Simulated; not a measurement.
# AgI (Iodargyrite) (P6_3mc): notebook

The runs below take AgI (Iodargyrite) through band structure, with PBE, LDA, PBEsol.

Everything below comes from runs of the program. Logs are shortened: lines on timing, memory, paths and dates and some standing lists are left out, and cuts for length are marked.

## Step 1: Starting point

The structure is hexagonal, space group P6_3mc (No. 186). Conventional cell: a = 4.590 Å, b = 4.590 Å, c = 7.520 Å, α = 90.00°, β = 90.00°, γ = 120.00°. I (site symmetry 3m) has 4 Ag at 2.78 to 2.82 Å as nearest neighbours. Ag (site symmetry 3m) has 4 I at 2.78 to 2.82 Å as nearest neighbours.

## Step 2: Band structure, PBE

Input file input.yaml:

```yaml
crystal:
  lattice:
    - [4.59, 0.0, 0.0]
    - [-2.295, 3.9750566034, 0.0]
    - [0.0, 0.0, 7.52]
  atoms:
    - { symbol: I, position: [0.3333333333, 0.6666666667, 0.5] }
    - { symbol: I, position: [0.6666666667, 0.3333333333, 0.0] }
    - { symbol: Ag, position: [0.3333333333, 0.6666666667, 0.13] }
    - { symbol: Ag, position: [0.6666666667, 0.3333333333, 0.63] }
kpoints:
  mp_grid: { grid: [7, 7, 4] }
  band_path:
    path:
      - [0.0, 0.0, 0.0]
      - [0.5, 0.0, 0.0]
      - [0.3333333333, 0.3333333333, 0.0]
      - [0.0, 0.0, 0.0]
      - [0.0, 0.0, 0.5]
      - [0.5, 0.0, 0.5]
      - [0.3333333333, 0.3333333333, 0.5]
      - [0.0, 0.0, 0.5]
    npoints: 6
scf:
  occupations: { method: fermi_dirac, width: 0.05 }
hamiltonian:
  xc: pbe
  pseudopotentials: { kind: all_electron, lapw: { basis_error: 0.002 } }
output:
  forces: true
  stress: true
  eigenvalues: true
```

Potentials or basis: all-electron LAPW, scalar-relativistic.

The run is started by

```
> dft run input.yaml --threads 2 --pin off --max-ram 6144MiB --backend cpu --events-out ev --progress --plain --runs-dir out
```

Log:

```text
Warning: RAYON_NUM_THREADS=2 ignored (pool sized by the plan → 2); use --threads N
LAPW: plane waves up to 7.867 Å⁻¹, error target 2.0e-3 eV per atom; small_component_spin mean_spin; Ag in spheres of 1.410 Å, 19 of its electrons in bands, Dirac shells []; I in spheres of 1.373 Å, 25 of its electrons in bands, Dirac shells [] (how accurate: hamiltonian.pseudopotentials.lapw.basis_error, Limitations)
Engine: dft, aarch64-unknown-linux-gnu
Pseudopotentials: kind: all_electron
Pseudopotential: I, LAPW, valence charge 25, lapw/all_electron/scalar/gaussian/I, Koelling and Harmon's equation, gaussian nucleus
Pseudopotential: Ag, LAPW, valence charge 19, lapw/all_electron/scalar/gaussian/Ag, Koelling and Harmon's equation, gaussian nucleus
Functional definition: PBE
  parameter kappa = 0.804
  parameter beta = 0.06672455060314922
  exchange = pbe_x(kappa = kappa, mu = beta*pi^2/3)
  correlation = pbe_c(beta = beta)
Crystal: 4 atoms, lattice volume = 137.206 Å³
Basis set: ecut = 235.82695912746865 eV, 1099 PW (Γ), exchange–correlation at level 2
Bands: 53, of which v1, the nominal top of the filled ones, is band 44 counted from 1 (43 counted from 0)
Symmetry: 12 space group operations
Space group: P63mc (ITA 186), of the structure as read, at distance tolerance 5.2e-5 Å
k-points: 24 of 196 (time reversal used)
Non-local potential: I, projectors of the file, none
Non-local potential: Ag, projectors of the file, none
Initial density: superposition of atomic densities (chi_scale 0.1, normalization cell, long waves kept (reshape's long-wave potential 0.00 eV rms))
Initial wavefunctions: plane waves of lowest kinetic energy (no species holds an atomic orbital)
Functional: x = pbe(κ = 0.804, μ = 0.2195149727645171), c = pbe(β = 0.06672455060314922)
iter 1 solved again at ethr=3.01e-4 eV; its pass at ethr=1.00e-1 eV (dr2=2.65e-1 eV) is discarded
SCF iter   1: F=—  HF=-676597.580755 eV  |F-HF|=—  |Δ(HF+E_count)|=         —  Δρ=1.12e-2  dr2=2.69e-1  ethr=3.01e-4  ⟨swp⟩=3.0  Hψ=8413  notcnv=0
preconditioner: auto → Resta (q_TF=auto, 2.534 Å⁻¹)  ε∞=4.8  [insulator: Δε(μ)=1.237 eV  Ē_g=9.705 eV  σ=0.050 eV  W_gap=1.00  n_scr=36 (ndim 8)  ℏωp=19.0 eV  f_vac=0.249  D(μ)=0.00/eV (n_scr^D=0)  ε∞_Penn≈4.8]
SCF iter   2: F=—  HF=-676597.437183 eV  |F-HF|=—  |Δ(HF+E_count)|=   1.44e-1  Δρ=5.14e-3  dr2=5.15e-2  ethr=3.01e-4  ⟨swp⟩=3.0  Hψ=3982  notcnv=0
SCF iter   3: F=—  HF=-676597.409900 eV  |F-HF|=—  |Δ(HF+E_count)|=   2.73e-2  Δρ=4.23e-3  dr2=3.78e-2  ethr=5.86e-5  ⟨swp⟩=2.1  Hψ=3651  notcnv=0
SCF iter   4: F=—  HF=-676597.407357 eV  |F-HF|=—  |Δ(HF+E_count)|=   2.54e-3  Δρ=1.50e-3  dr2=5.56e-3  ethr=4.30e-5  ⟨swp⟩=2.0  Hψ=3649  notcnv=0
iter 5 solved again at ethr=3.32e-7 eV; its pass at ethr=6.31e-6 eV (dr2=2.92e-4 eV) is discarded
SCF iter   5: F=—  HF=-676597.408418 eV  |F-HF|=—  |Δ(HF+E_count)|=   1.06e-3  Δρ=2.82e-4  dr2=2.92e-4  ethr=3.32e-7  ⟨swp⟩=2.0  Hψ=6369  notcnv=0
SCF iter   6: F=—  HF=-676597.408754 eV  |F-HF|=—  |Δ(HF+E_count)|=   3.36e-4  Δρ=1.09e-4  dr2=3.61e-5  ethr=3.32e-7  ⟨swp⟩=3.0  Hψ=3828  notcnv=0
SCF iter   7: F=—  HF=-676597.408860 eV  |F-HF|=—  |Δ(HF+E_count)|=   1.06e-4  Δρ=3.56e-5  dr2=4.22e-6  ethr=4.10e-8  ⟨swp⟩=3.0  Hψ=3954  notcnv=0
SCF iter   8: F=—  HF=-676597.408866 eV  |F-HF|=—  |Δ(HF+E_count)|=   6.53e-6  Δρ=1.40e-5  dr2=4.76e-7  ethr=4.80e-9  ⟨swp⟩=3.0  Hψ=4018  notcnv=0
SCF iter   9: F=-676597.408867 eV  HF=-676597.408867 eV  |F-HF|=8.96e-8  |Δ(HF+E_count)|=   9.09e-7  Δρ=4.42e-6  dr2=4.27e-8  ethr=5.40e-10  ⟨swp⟩=3.0  Hψ=3947  notcnv=0
SCF 1 converged in 9 iterations: F = -676597.408867 eV  dr2 = 4.27e-8
NSCF: frozen V_eff on 43 k-points
SCF converged after 9 iterations
Free energy (F): -676597.408867 eV
Harris-Foulkes:  -676597.408867 eV  (|F-HF|=8.96e-8)
Internal energy: -676597.408867 eV  (E = F + TS)
E sigma→0 (E₀):  -676597.408867 eV
Entropy (-TS):   -0.000000 eV (-0.000 meV/atom)
Fermi energy:    8.795688 eV
--- Per-component energies (eV) ---
  E_band       = -3502.233029
  E_kinetic    = 712387.086764
  E_xc         = -18015.423954
  E_electrostatic = -1370969.071677  (all electrons and nuclei)
  E_smearing   = -0.000000  (= −TS)
  E_closure    = 0.000000  (closes the sum)
  E_atoms      = -676587.926139  (free atoms, spherical and without spin; not in F)
  Σ components = -676597.408867   (vs F -676597.408867, Δ=0.00e0)
  Basis errors (estimates in eV, not in F): energy 8.1e-4 per atom: plane waves 7.8e-4 (4.6e-4 summed), levels above the bands 1.5e-68, relativity 5.1e-8, radial functions 3.1e-5, core shells 9.6e-7; eigenvalues (radial functions only) 1.3e-6; not estimated: angular momenta, meshes, grids; target (lapw.basis_error) 2.0e-3; muffin-tin radii Ag 1.410 Å, I 1.373 Å
--- Forces (eV/Å), atoms counted from 1 ---
  atom   1  I      0.00000000     0.00000000     0.08238648
  atom   2  I      0.00000000    -0.00000000     0.08238648
  atom   3  Ag    -0.00000000     0.00000000    -0.08238922
  atom   4  Ag     0.00000000    -0.00000000    -0.08238922
  max |Σ_I F_I| component: 5.47e-6 eV/Å
--- Stress (GPa, compression-positive) ---
        1.630874       0.000000      -0.000000
       -0.000000       1.630874       0.000000
       -0.000000       0.000000       2.254278
  P = ⅓ Tr σ = 1.8387 GPa (18.387 kbar)
--- Band table (eV; the first three rows and the last of 24) ---
  k-point 0: bands = ["-166.9466", "-166.9466", "-113.9421", "-113.9421", "-113.9359", "-113.9359", "-113.9359", "-113.9359", "-82.4718", "-82.4718", "-45.9909", "-45.9907", "-45.9839", "-45.9839", "-45.9839", "-45.9839", "-36.7351", "-36.7348", "-36.7308", "-36.7308", "-36.7308", "-36.7308", "-36.7255", "-36.7255", "-36.7255", "-36.7255", "-4.7195", "-4.4247", "3.8434", "3.9102", "3.9193", "3.9193", "4.0823", "4.0823", "4.9751", "4.9751", "5.0632", "5.0632", "5.1453", "7.3285", "7.3285", "8.0402", "8.0745", "8.0745", "9.4507", "10.7708", "13.8635", "13.8635", "14.0007", "14.7873", "14.7873", "15.4459", "16.7959"]
  k-point 1: bands = ["-166.9466", "-166.9466", "-113.9421", "-113.9421", "-113.9359", "-113.9359", "-113.9359", "-113.9359", "-82.4718", "-82.4718", "-45.9908", "-45.9907", "-45.9839", "-45.9839", "-45.9839", "-45.9839", "-36.7350", "-36.7348", "-36.7309", "-36.7309", "-36.7308", "-36.7308", "-36.7255", "-36.7255", "-36.7255", "-36.7255", "-4.6781", "-4.4697", "3.8083", "3.8213", "3.9377", "3.9377", "4.0520", "4.0520", "4.9920", "4.9920", "5.0553", "5.0553", "5.5330", "7.3750", "7.4321", "7.4321", "7.9588", "7.9588", "10.1187", "10.8147", "13.6596", "13.9344", "13.9344", "14.5619", "14.5619", "14.7703", "16.9314"]
  k-point 2: bands = ["-166.9466", "-166.9466", "-113.9421", "-113.9421", "-113.9359", "-113.9359", "-113.9359", "-113.9359", "-82.4718", "-82.4718", "-45.9908", "-45.9908", "-45.9839", "-45.9839", "-45.9839", "-45.9839", "-36.7349", "-36.7349", "-36.7309", "-36.7309", "-36.7309", "-36.7309", "-36.7255", "-36.7255", "-36.7255", "-36.7255", "-4.5757", "-4.5757", "3.7654", "3.7654", "3.9891", "3.9891", "3.9891", "3.9891", "5.0281", "5.0281", "5.0281", "5.0281", "6.3846", "6.3846", "7.6895", "7.6895", "7.6895", "7.6895", "10.7661", "10.7661", "13.7552", "13.7552", "14.1805", "14.1805", "14.1805", "14.1805", "17.3668"]
  k-point 23: bands = ["-166.9466", "-166.9466", "-113.9421", "-113.9421", "-113.9359", "-113.9359", "-113.9359", "-113.9359", "-82.4718", "-82.4718", "-45.9908", "-45.9908", "-45.9840", "-45.9840", "-45.9839", "-45.9839", "-36.7349", "-36.7349", "-36.7310", "-36.7310", "-36.7308", "-36.7308", "-36.7255", "-36.7255", "-36.7255", "-36.7255", "-4.3628", "-4.3628", "3.8228", "3.8228", "4.0696", "4.0696", "4.2953", "4.2953", "4.9963", "4.9963", "5.1876", "5.1876", "5.3751", "5.3751", "6.2690", "6.2690", "6.9425", "6.9425", "11.9699", "11.9699", "13.6396", "13.6396", "14.1227", "14.1227", "15.7210", "15.7210", "17.2393"]
```

Run time: 41 s. Hardware: 2 threads of Arm Neoverse V2, shared host; peak memory 0.48 GiB.

What came out:

- Free energy: -676597.4089 eV
- Pressure: 1.8 GPa
- Largest force: 0.082 eV/Å
- Band gap on the k mesh: 1.38 eV, direct
- Band gap along the path: 1.38 eV, direct

Forces in eV/Å, atoms in the order of the input:
```
I    0.000  0.000  0.082
I    0.000  0.000  0.082
Ag   0.000  0.000 -0.082
Ag   0.000  0.000 -0.082
```

Stress tensor (GPa, compression positive):
```
1.63 0.00 0.00
0.00 1.63 0.00
0.00 0.00 2.25
```

Levels at the corners of the path, in eV from the valence-band top:
| point | band 41 | band 42 | band 43 | band 44 | band 45 | band 46 | band 47 | band 48 |
| --- | --- | --- | --- | --- | --- | --- | --- | --- |
| Γ | -0.75 | -0.03 | 0.00 | 0.00 | 1.38 | 2.70 | 5.79 | 5.79 |
| M | -2.18 | -1.79 | -1.04 | -0.67 | 3.34 | 3.62 | 4.82 | 5.90 |
| K | -2.55 | -1.52 | -1.52 | -1.25 | 4.35 | 4.52 | 4.52 | 6.80 |
| Γ | -0.75 | -0.03 | 0.00 | 0.00 | 1.38 | 2.70 | 5.79 | 5.79 |
| A | -0.39 | -0.39 | -0.39 | -0.39 | 2.69 | 2.69 | 5.68 | 5.68 |
| L | -1.23 | -1.23 | -1.22 | -1.22 | 3.25 | 3.25 | 4.92 | 4.92 |
| H | -1.90 | -1.90 | -1.13 | -1.13 | 3.93 | 3.93 | 5.67 | 5.67 |
| A | -0.39 | -0.39 | -0.39 | -0.39 | 2.69 | 2.69 | 5.68 | 5.68 |

Caveat: spin-orbit coupling is left out, which moves the levels of the heavy elements. As with any semilocal functional, this PBE gap is likely too small.

## Step 3: Band structure, LDA

input.yaml: that of step 2 with these lines changed.

```diff
@@ -26,3 +26,3 @@
 hamiltonian:
-  xc: pbe
+  xc: lda
   pseudopotentials: { kind: all_electron, lapw: { basis_error: 0.002 } }
```

Potentials or basis: all-electron LAPW, scalar-relativistic.

The run is started by

```
> dft run input.yaml --threads 2 --pin off --max-ram 6144MiB --backend cpu --events-out ev --progress --plain --runs-dir out
```

Wall time 39 s (2 threads of Arm Neoverse V2, shared host); peak memory 0.48 GiB.

The run converged. Its results:

```yaml
Free_energy: -676018.6147 eV
Pressure: -2.4 GPa
Largest_force: 0.077 eV/Å
Band_gap_on_the_k_mesh: 1.09 eV, direct
Band_gap_along_the_path: 1.09 eV, direct
```

Forces on the atoms (eV/Å):
```
I    0.000  0.000  0.077
I    0.000  0.000  0.077
Ag   0.000  0.000 -0.077
Ag   0.000  0.000 -0.077
```

Stress tensor (GPa, compression positive):
```
-2.51  0.00  0.00
 0.00 -2.51  0.00
 0.00  0.00 -2.13
```

Levels at the corners of the path, in eV from the valence-band top:
```tsv
point	band 40	band 41	band 42	band 43	band 44	band 45	band 46	band 47	band 48	band 49
Γ	-0.76	-0.76	-0.04	0.00	0.00	1.09	2.48	5.67	5.67	5.81
M	-2.62	-2.23	-1.81	-1.07	-0.68	3.15	3.45	4.64	5.70	6.10
K	-2.63	-2.60	-1.55	-1.55	-1.28	4.16	4.38	4.38	6.57	6.67
Γ	-0.76	-0.76	-0.04	0.00	0.00	1.09	2.48	5.67	5.67	5.81
A	-1.75	-0.39	-0.39	-0.39	-0.39	2.46	2.46	5.49	5.49	5.99
L	-2.83	-1.26	-1.26	-1.24	-1.24	3.05	3.05	4.77	4.77	7.13
H	-2.79	-1.94	-1.94	-1.14	-1.14	3.76	3.76	5.48	5.48	5.80
A	-1.75	-0.39	-0.39	-0.39	-0.39	2.46	2.46	5.49	5.49	5.99
```

Caveat: spin-orbit coupling is left out, which moves the levels of the heavy elements.

## Step 4: Band structure, PBEsol

input.yaml: that of step 3 with these lines changed.

```diff
@@ -26,3 +26,3 @@
 hamiltonian:
-  xc: lda
+  xc: pbesol
   pseudopotentials: { kind: all_electron, lapw: { basis_error: 0.002 } }
```

The run is started by

```
> dft run input.yaml --threads 2 --pin off --max-ram 6144MiB --backend cpu --events-out ev --progress --plain --runs-dir out
```

Run time: 40 s. Hardware: 2 threads of Arm Neoverse V2, shared host; peak memory 0.48 GiB.

The run converged. Its results:

* Free energy: -676299.3562 eV
* Pressure: -0.7 GPa
* Largest force: 0.079 eV/Å
* Band gap on the k mesh: 1.24 eV, direct
* Band gap along the path: 1.24 eV, direct

Forces in eV/Å, atoms in the order of the input:
```
I    0.000  0.000  0.079
I    0.000  0.000  0.079
Ag   0.000  0.000 -0.079
Ag   0.000  0.000 -0.079
```

Stress tensor (GPa, compression positive):
```
-0.85  0.00  0.00
 0.00 -0.85  0.00
 0.00  0.00 -0.38
```

Levels at the corners of the path, in eV from the valence-band top:
```csv
point,band 41,band 42,band 43,band 44,band 45,band 46,band 47,band 48
Γ,-0.75,-0.04,0.00,0.00,1.24,2.59,5.71,5.71
M,-2.21,-1.81,-1.05,-0.68,3.25,3.53,4.71,5.80
K,-2.58,-1.54,-1.54,-1.27,4.24,4.46,4.46,6.67
Γ,-0.75,-0.04,0.00,0.00,1.24,2.59,5.71,5.71
A,-0.39,-0.39,-0.39,-0.39,2.58,2.58,5.57,5.57
L,-1.25,-1.25,-1.24,-1.24,3.15,3.15,4.82,4.82
H,-1.92,-1.92,-1.14,-1.14,3.85,3.85,5.56,5.56
A,-0.39,-0.39,-0.39,-0.39,2.58,2.58,5.57,5.57
```

Caveat: spin-orbit coupling is left out, which moves the levels of the heavy elements.

## Step 5: The runs side by side

| level | gap on the mesh (eV) | pressure (GPa) | largest force (eV/Å) |
| --- | --- | --- | --- |
| PBE | 1.38 | 1.8 | 0.08 |
| LDA | 1.09 | -2.4 | 0.08 |
| PBEsol | 1.24 | -0.7 | 0.08 |

Alike in all rows: task band structure; potentials or basis all-electron LAPW, scalar-relativistic; no spin polarisation; cell as given; k mesh 7 × 7 × 4; cutoff (eV) 236; smearing fermi-dirac 0.05 eV; basis error allowed 0.002 eV/atom.

On the cell as given the gap runs from 1.09 eV (LDA) to 1.38 eV (PBE). The pressure there spans -2.4 GPa (LDA) to 1.8 GPa (PBE); a positive pressure means that this level wants a larger cell, a negative one a smaller.

Caveats: spin-orbit coupling is left out, which moves the levels of the heavy elements.

Compare energies only between runs with the same functional and basis.
